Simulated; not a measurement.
# CaGaSiH: moving Si off its site

CaGaSiH, P3m1, a = 4.091 Å, c = 4.763 Å (as given, not relaxed at this level: -2.3 GPa, forces to 0.03 eV/Å). The structure is a COD entry; whether it is the stable form wasn't checked. The program: PBEsol, PAW, 420 eV, Γ-centred 12×12×8 mesh on 4 atoms, Gaussian smearing 0.03 eV; no spin polarisation.

```
CELL_PARAMETERS angstrom
4.09110 0.00000 0.00000
-2.04555 3.54300 0.00000
0.00000 0.00000 4.76280
ATOMIC_POSITIONS crystal
Ca 0.33333 0.66667 0.00000
Ga 0.00000 0.00000 0.55680
Si 0.66667 0.33333 0.43370
H 0.00000 0.00000 0.92500
```

Atom 3 (Si) moves by x along the unit vector (0.000, 0.000, 1.000), with its periodic images; all else is held. y is the free energy of the cell over the start, F the force along the path summed over the moved atoms.

```tsv
x (Å)	y (meV)	F (eV/Å)
-0.200	?	?
-0.150	50.8	0.67
-0.100	23.1	0.44
-0.050	6.4	0.23
0.000	0.0	0.03
0.050	3.1	-0.15
0.100	14.8	-0.31
0.150	34.1	-0.46
0.175	46.4	-0.52
0.200	60.2	-0.58
```

Problem. Fit y = c1 x + c2 x² + c3 x³ to the energies of the other rows, give the force constant, and predict energy and force of the missing row.

Solution. Least squares on the rows shown. y = −29.61 x + 1888 x² − 1168 x³. The force constant is 2 c2 = 3.78 eV/Å², for the cell as given, at -2.3 GPa (for all images moving together, not for a lone atom). The force −dy/dx at the missing row is 0.92 eV/Å (computed 0.91). At x = -0.200 the fit asked for gives 90.8 meV. The run gave 90.2 meV, so the fit is 0.6 meV too high, a small miss on the scale of the series.

Timing: 10 of the runs behind this (PBEsol single point; inputs of 4 atoms) took 15 to 16 s of wall time each (median 16 s), on one thread of Arm Neoverse V1 or Arm Neoverse V2. Launch command: `dft run input.yaml --threads 1 --pin off --max-ram 2560MiB --backend cpu --events-out ev --progress --plain --runs-dir out`. The hosts were shared with other jobs. The program was a development build.
